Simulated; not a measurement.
**Nb5Te4, settings compared**

Launch command:

```bash
dft run input.yaml --threads 1 --pin off --max-ram 2560MiB --backend cpu --events-out ev --progress --plain --runs-dir out
```

Input:

```yaml
crystal:
  lattice:
    - [-5.07413875, 5.07413875, 1.84466344]
    - [5.07413875, -5.07413875, 1.84466344]
    - [5.07413875, 5.07413875, -1.84466344]
  atoms:
    - { symbol: Nb, position: [0.0, 0.0, 0.0] }
    - { symbol: Nb, position: [0.38, 0.31, 0.69] }
    - { symbol: Nb, position: [0.31, 0.62, 0.93] }
    - { symbol: Nb, position: [0.62, 0.69, 0.31] }
    - { symbol: Nb, position: [0.69, 0.38, 0.07] }
    - { symbol: Te, position: [0.28, 0.06, 0.34] }
    - { symbol: Te, position: [0.06, 0.72, 0.78] }
    - { symbol: Te, position: [0.72, 0.94, 0.66] }
    - { symbol: Te, position: [0.94, 0.28, 0.22] }
  symmetry: { tolerance: 0.0003 }
kpoints:
  mp_grid: { grid: [5, 5, 5], shift: [0, 0, 0] }
magnetization:
  spin_polarized: false
scf:
  occupations: { method: gaussian, width: 0.2888 }
hamiltonian:
  pseudopotentials: { kind: paw }
  xc: r2scan
basis:
  ecutwfc: 500
output:
  forces: true
  stress: true
  eigenvalues: true
  write_density: true
  write_potential: true
  elf: true
  volumetric_format: npy
```

Origin of the cell: a database entry, scaled a little.

Output of this run (shortened):

```
basis.fft_grid_basis auto: the FFT boxes are laid along the combinations [[1, 1, 0], [0, 1, 0], [0, 0, 1]] of the cell's own vectors, 3.689, 7.409 and 7.409 Å long. The dense box has 27×60×60 points. […]
Pseudopotentials: kind: paw
Pseudopotential: Nb, paw, valence charge 13, recommended cutoff 500 eV (meta_gga), Nb.paw
Pseudopotential: Te, paw, valence charge 16, recommended cutoff 500 eV (meta_gga), Te.paw
Functional definition: r2SCAN
  exchange = r2scan_x(k0 = k0, k1 = k1, a1 = a1)
  correlation = r2scan_c
Crystal: 9 atoms, lattice volume = 189.977 Å³
Basis set: ecut = 500 eV, 4863 PW (Γ), FFT grids on a1+a2, a2, a3, exchange–correlation on 108×240×240 points (64 copies of the dense FFT grid, shifted against one another)
Bands: 78, of which v1, the nominal top of the filled ones, is band 65 counted from 1 (64 counted from 0)
Symmetry: 8 space group operations
[… 8 lines left out …]
Initial density: superposition of atomic densities (neutral atoms: chi_scale 0, normalization atom), corrected by the library's trained network
Functional: x = r2scan, c = r2scan; τ floored in thin density (d = 2e-4 eV/Å³)
SCF iter   1: F=—  HF=-50801.170859 eV  Δρ=7.29e-3  dr2=7.03e-2  dr2_τ=7.87e-2
SCF iter   2: F=—  HF=-50801.244861 eV  Δρ=2.73e-3  dr2=1.57e-2  dr2_τ=4.94e-3  defer=2
SCF iter   3: F=—  HF=-50801.242928 eV  Δρ=6.92e-4  dr2=1.34e-3  dr2_τ=1.43e-4  defer=2
SCF iter   4: F=—  HF=-50801.243338 eV  Δρ=3.35e-4  dr2=5.20e-4  dr2_τ=5.14e-5  defer=2
SCF iter   5: F=—  HF=-50801.243292 eV  Δρ=5.94e-5  dr2=7.77e-6  dr2_τ=4.49e-7  defer=2
SCF iter   6: F=—  HF=-50801.243586 eV  Δρ=2.17e-5  dr2=1.62e-6  dr2_τ=1.32e-7  defer=2
SCF iter   7: F=-50801.243587 eV  HF=-50801.243587 eV  Δρ=6.27e-6  dr2=6.85e-8  dr2_τ=7.44e-9
SCF 1 converged in 7 iterations: F = -50801.243587 eV  dr2 = 6.85e-8
SCF converged after 7 iterations
Free energy (F): -50801.243587 eV
Harris-Foulkes:  -50801.243587 eV  (|F-HF|=9.18e-8)
Internal energy: -50801.043093 eV  (E = F + TS)
E sigma→0 (E₀):  -50801.143340 eV
Entropy (-TS):   -0.200494 eV (-22.277 meV/atom)
Fermi energy:    16.261548 eV
--- Per-component energies (eV) ---
  E_band       = -1252.735633
  E_kinetic    = 2710.034245
  E_local      = -8384.398361  (includes V_loc(G=0)·N_el)
  E_nonlocal   = -637.687051
  E_hartree    = 4356.458818
  E_xc         = -1316.857792
  E_vxc        = -1640.269339  (∫ρ·V_xc dr)
  E_paw        = -34203.071780  (= ΣΔE_a)
  E_vpaw       = -2114.600957  (= ΣTr[D̂ρ^β])
  E_aug_tail   = -0.000128  (compensation charges beyond the density's cutoff)
  E_vtau       = 101.267139  (kinetic-family band-sum trace: ∫τ·v_τ [+ j·A + Jᵃ·Aᵃ] dr)
  E_ewald      = -13325.698312
  E_core_change = 0.177268  (= ΣΔE_core)
  E_smearing   = -0.200494  (= −TS)
  Σ components = -50801.243587   (vs F -50801.243587, Δ=0.00e0)
--- Forces (eV/Å), atoms counted from 1 ---
  atom   1  Nb     0.000000     0.000000     0.000000
[… 3 lines left out …]
  atom   5  Nb    -0.033245    -0.137025    -0.000000
  atom   6  Te    -0.060702     0.878537    -0.000000
  atom   7  Te    -0.878537    -0.060702     0.000000
  atom   8  Te     0.060702    -0.878537     0.000000
  atom   9  Te     0.878537     0.060702     0.000000
  max |Σ_I F_I| component: 6.94e-18 eV/Å
--- Stress (GPa, compression-positive) ---
        9.031905      -0.000001      -0.000000
        0.000001       9.031905       0.000000
        0.000000       0.000000       6.127458
  P = ⅓ Tr σ = 8.0638 GPa (80.638 kbar)
```

The same input was run again with these changes:

1. `scf.eigensolver.kind` default → davidson
2. `scf.occupations.method` gaussian → cold; `scf.occupations.width` 0.2888 → 0.025
3. `hamiltonian.xc` r2scan → pbe
4. `total_charge` default → 10; `scf.max_iter` default → 50

```tsv
run	end	SCF iterations	P (GPa)	max force component (eV/Å)	moment (μB)	ΔE(σ→0) (meV/atom)
base	converged	7	8.06	0.879	–	0
1	converged	8	8.06	0.879	–	0.00
2	converged	8	7.98	0.863	–	0.94
3	converged	6	8.72	0.964	–	–
4	converged	11	–	2.288	–	–
```

Energies are compared only where functional, datasets, charge and starting cell are the same.

Not properties of the system: run 4 (a charge that the system can't hold).

Caveats of the base run: no moments, though an odd count or open d shells may carry them; no spin-orbit coupling, though heavy elements are present; the k mesh is coarse if the cell is a metal; wide smearing.

Run 4: charged cell with a uniform background, whose pressure depends on convention.

Time of the base run: 44 s on 1 thread of AMD EPYC 7R13 Processor (Zen 3), on a shared host, peak memory 1 GiB, from the program's own first density.
